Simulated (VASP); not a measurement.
A run of VASP 6.6.1 is set up as follows.

INCAR

```
SYSTEM = AlCu
PREC = Accurate
ENCUT = 520
EDIFF = 1E-6
ISMEAR = 0
SIGMA = 0.1
LREAL = .FALSE.
LASPH = .TRUE.
NELM = 100
ALGO = Fast
ISIF = 2
LWAVE = .FALSE.
LCHARG = .TRUE.
GGA = PS
LELF = .TRUE.
LVHAR = .TRUE.
NBANDS = 14
```

File KPOINTS:

```
regular mesh
0
G
  12 12 12
  0 0 0
```

POSCAR

```
AlCu
1.0
    3.0244566059      0.0000000000      0.0238002215
    0.0000000000      3.0661819312      0.0000000000
    0.0238002215      0.0000000000      3.0179819865
Al Cu
1 1
Direct
    0.0000000000     -0.0100083102      0.0000000000
    0.5000000000      0.5100083102      0.5000000000
```

Potentials or basis: VASP PAW PBE potentials, release 64 (Al, Cu).

Command:

```sh
$ cat potpaw_PBE.64/Al/POTCAR potpaw_PBE.64/Cu/POTCAR > POTCAR
$ mpirun -np 1 vasp_std > vasp.out
```

(1) Predict the largest force.

(2) Estimate the pressure.

## Answers

(1) 0.192 eV/Å.

(2) -8.3 GPa.

Caveat: the PAW data sets were made with another functional, which shifts forces and pressure a little.

Run time: the PBEsol single point behind this (2 atoms in its input) took 84 s (wall time) on one MPI rank of Intel Xeon Platinum 8375C (Ice Lake). The host was shared with other jobs.
